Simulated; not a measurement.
**Calculated electric field gradients for K₂CoP₂H₆O₈**

The cell is a Materials Project structure (computed, not necessarily an observed phase), taken as it stands.

Space group C2/m (No. 12); a = 12.8305, b = 5.3664, c = 7.4677 Å, β = 114.92°.

| site | Wyckoff | site symmetry | x | y | z |
| --- | --- | --- | --- | --- | --- |
| K | 4i | m | 0.1653 | 0.0000 | 0.2852 |
| Co | 2d | 2/m | 0.5000 | 0.0000 | 0.5000 |
| H4 | 4i | m | 0.2624 | 0.0000 | 0.8804 |
| H6 | 8j | 1 | 0.5281 | 0.8504 | 0.8442 |
| P | 4i | m | 0.1454 | 0.0000 | 0.7391 |
| O12 | 4i | m | 0.0734 | 0.0000 | 0.8602 |
| O14 | 4i | m | 0.4826 | 0.0000 | 0.7800 |
| O16 | 8j | 1 | 0.6329 | 0.2627 | 0.6154 |

One atom of each set is listed; the run and its k-mesh use a cell of 19 atoms with edges of 6.95, 6.95, 7.47 Å.

The numbers come from a DFT calculation (PBE+U (U = 3.4 eV on Co d), plane waves and PAW, scalar-relativistic, collinear spin, 420 eV cutoff, Γ-centred 4×4×3 k-points, Fermi–Dirac smearing 0.02 eV). Start moments as typed (μB): 3 on each Co, none on the rest.

C_Q = eQV_zz/h, which is 24.18 MHz for Q = 1 b and V_zz = 10²¹ V/m²; η = (V_xx − V_yy)/V_zz.

³⁹K: I = 3/2, Q = 60.30 mb; Co-59: I = 7/2, Q = 420.0 mb; ²H: I = 1, Q = 2.858 mb; O-17: I = 5/2, Q = -25.58 mb. Q values from Pyykkö, Mol. Phys. 116, 1328 (2018).

Question: What field gradients does the calculation give at each kind of site?

Answer: 

```
site  atoms                                                         first shell  V_xx, V_yy, V_zz (10²¹ V/m²)     η  C_Q (MHz)
   K      2                                                  8 O at 2.76–3.20 Å             0.32, 2.05, -2.37  0.73      -3.46
  Co      1                                                  6 O at 2.10–2.19 Å           -1.16, -9.24, 10.40  0.78        106
  H4      2                                                       1 P at 1.43 Å            -0.79, -0.81, 1.60  0.01      0.111
  H6      4                                   1 O at 0.99 Å; also 1 O at 1.96 Å            -1.51, -1.82, 3.34  0.09      0.231
   P      2                                        1 H at 1.43 Å, 3 O at 1.54 Å            0.058, 0.37, -0.43  0.73          –
 O12      2               1 P at 1.54 Å; also 2 H at 1.96 Å, 2 K at 2.79–2.88 Å            -2.54, -4.66, 7.20  0.29      -4.45
 O14      2                   2 H at 0.99 Å, 1 Co at 2.19 Å; also 2 K at 3.20 Å           0.20, 11.99, -12.18  0.97       7.54
 O16      4  1 P at 1.54 Å, 1 Co at 2.10 Å, angle 132°; also 2 K at 2.76–2.96 Å            -2.63, -5.46, 8.10  0.35      -5.01
```

At H4 and O12 V_zz points along its bond to P (within 2°) in each case. At H6 V_zz points along its bond to O (within 2°). At O16 V_zz points along the shorter of its two bonds, to P (within 8°).

P has no stable isotope with a ground-state quadrupole moment in the table, so no C_Q is given.

With these PAW files V_zz is typically within 2 to 3 % of all-electron values, but misses above 10 % occur on Co. The lattice is static: at room temperature water may turn and average the couplings of its hydrogen. All moments are parallel here, as the start or the cell imposes; many such compounds order antiparallel, where fields and spin densities carried over to other atoms largely cancel. The magnetic order is the one that the run reached from its start moments, not necessarily the measured one. Where η is near 1 the sign of V_zz means little.

Hardware: 1 thread of Arm Neoverse V2 (aarch64; 8 cores open to the job, memory cap 3.0 GiB, no GPU), a shared host with a load of 0.4 a core. Wall time 4.2 min, CPU time 4.2 min, peak memory 2.1 GiB.
